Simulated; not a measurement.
A trial cell of CdO2, before relaxation:

Space group P3m1 (No. 156). a = 2.727 Å, b = 2.727 Å, c = 6.915 Å, α = 90.00°, β = 90.00°, γ = 120.00°
```json
{"atom": "Cd", "site": "1b", "symmetry": "3m.", "x": "0.3333", "y": "0.6667", "z": "0.0253"}
{"atom": "O", "site": "1a", "symmetry": "3m.", "x": "0.0000", "y": "0.0000", "z": "0.6968"}
{"atom": "O", "site": "1c", "symmetry": "3m.", "x": "0.6667", "y": "0.3333", "z": "0.5490"}
```

Method: DFT PBE, scalar-relativistic, plane waves, PAW. Cutoff 420 eV, Gaussian smearing, Γ-centred meshes. Cell and atoms relax first on a coarse mesh and then on a finer one. In between, the cell is made exact in the group found at 0.06 Å. In metals the finer mesh still leaves noise of several meV/atom or more. The steps can't lower the symmetry of their start. Collinear spin is switched on along the way, since trial moments persisted in a coarse test.

A guess keeps its type if space group and coordination stay and the shape of the cell changes little (axis ratios within about 15 %, angles within 6°); the volume may change.

Question: Will the relaxed cell still be of the starting type?

Answer: It doesn't keep its type. The symmetry goes from P3m1 (No. 156) to P-3m1 (No. 164). The volume per atom shrinks by 5.5 %, from 14.8 to 14.0 Å³. The shortest distance goes from 1.88 Å (O–O) to 2.23 Å (Cd–O). Counting neighbours within 15 % of an atom's shortest distance, the start has Cd 9, O 3 and the end Cd 6, O 3. In detail, at the end Cd is surrounded by 6 O at 2.23 Å; O is surrounded by 3 Cd at 2.23 Å.

```xyz
3
Lattice="3.4706 0.0000 0.0000 -1.7353 3.0056 0.0000 0.0000 0.0000 4.0358" Properties=species:S:1:pos:R:3 pbc="T T T"
Cd    0.0000    0.0000    0.0000
O     1.7353    1.0019    3.0463
O     0.0000    2.0037    0.9895
```

Energies over the elements count from the elements' standard structures at the same level (O₂ as a molecule), with no fitted energy shifts.

Question: At what energy does it end?

Answer: 0.00 eV/atom. The formation energy is too near zero to say whether this cell lies below the elements.

The last run used collinear spin, an 18×18×12 mesh (in the run's order of axes) for its 3-atom cell and Gaussian smearing of 0.10 eV. The k mesh leaves some 4 meV/atom of noise in the energy of each metallic cell. Weakly bound directions are ill-defined at this level, which has no dispersion term. Another magnetic order may lie lower. A structure relaxed within its symmetry needn't be a true minimum. Another cell of CdO2 relaxed alike but without spin, in Pa-3 (a Materials Project cell), lies 0.52 eV/atom lower, so this cell isn't the stable form at this level.

Wall-clock times, where recorded: PBE single point (3 atoms), 8.1 s; PBE cell relaxation (3 runs, 3 to 12 atoms), 2.3 to 3.4 min each. They ran on one thread of AMD EPYC (Zen 3). Launch command: `dft run input.yaml --threads 1 --pin off --max-ram 2560MiB --backend cpu --events-out ev --progress --plain --runs-dir out`. This isn't a like-for-like benchmark. The hosts were shared, so the times are rough. The program was a development build.
